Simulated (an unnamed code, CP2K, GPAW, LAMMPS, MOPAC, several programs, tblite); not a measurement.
# Many methods on one cell: MoS2 (P-6m2)

MoS2 (P-6m2) from a database of computed structures, relaxed with r2SCAN+rVV10 in the unnamed code, was computed with several methods. The symmetry is P-6m2 (No. 187, hexagonal); a = 3.171 Å, c = 6.810 Å in the conventional setting, 19.77 Å³ an atom. Around Mo lie 6 S at 2.40 Å; around S lie 3 Mo at 2.40 Å. Calculated for a static, non-magnetic cell.

```
CELL_PARAMETERS angstrom
3.17096 0.00000 0.00000
-1.58548 2.74613 0.00000
0.00000 0.00000 6.81004
ATOMIC_POSITIONS crystal
Mo 0.00000 0.00000 0.00000
S 0.33333 0.66667 0.22853
S 0.33333 0.66667 0.77147
```

Gaps and times are for a single point on this cell; volume and bulk modulus come from each method's own relaxation or energy curve at fixed shape, which is too stiff where a cell has free coordinates or axes. Times are rough, from shared hosts (Arm Neoverse V1), and each method has its own mesh and cell size. A double dagger marks a value from a curve with shape and coordinates held. PM6 (MOPAC): levels, charges or heat of formation failed a check of plausibility, so no values are given. PM6 (MOPAC), PM7 (MOPAC), GFN1-xTB (tblite), GFN2-xTB (tblite) treat a cluster of cells at its zone centre, which samples few k points: where these miss a band edge, the gap comes out too large for that reason alone. Gaps from k meshes are read at a limited set of points (mesh, symmetry points, PBE's band edges), so each method's own least gap may be somewhat smaller. Force fields have no electrons; where one was fitted to this phase, its volume and modulus reflect the fit. xTB and the PM methods were fitted mostly to molecules, and can miss a solid's gap by electronvolts. Minimal bases can be far off for gaps. Curves at held shape can't give the bulk modulus of a layered or molecular crystal, so none is listed. GLLB-SC's gap includes the derivative discontinuity. d marks a direct gap, i an indirect one (no mark: not told apart), a dash a value that wasn't computed or didn't pass its checks.

```
                              method              kind  gap (eV)  own volume (Å³/atom)  bulk modulus (GPa)  atoms computed  processor time
                MoS.rebomos (LAMMPS)       force field         –                 18.80                   –               3               –
light PBE (260 eV and a coarse mesh)  light plane-wave    1.25 i                     –                   –               3           1.4 s
                   GFN1-xTB (tblite)     tight binding      1.63                21.15‡                   –              54               –
                   GFN2-xTB (tblite)     tight binding      1.83                20.19‡                   –              54               –
                                 PBE         semilocal    1.27 i                     –                   –               3           7.8 s
                      PBE/SZV (CP2K)       small basis    0.75 i                20.49‡                   –               3               –
                      GLLB-SC (GPAW)   model potential      1.80                     –                   –               3               –
                              r2SCAN         semilocal    1.34 i                     –                   –               3            19 s
              PBE/single zeta (GPAW)       small basis    0.92 i                     –                   –               3               –
                     PBE/DZVP (CP2K)       small basis    1.27 i                20.09‡                   –               3               –
                         PM7 (MOPAC)    semi-empirical      3.89                     –                   –              54               –
                         PM6 (MOPAC)    semi-empirical         –                     –                   –              54               –
```

Against r2SCAN (1.34 eV) and with closed or daggered gaps left aside, the nearest gap at the points sampled is that of PBE/DZVP (CP2K) (-0.07 eV) and the farthest that of PM7 (MOPAC) (+2.55 eV). r2SCAN is only a yardstick of convenience: semilocal gaps usually lie below measured ones, which GLLB-SC and hybrids aim to mend.

Runs without a result: non-self-consistent DFTB (CP2K) (single point).

Spin-orbit coupling is left out.
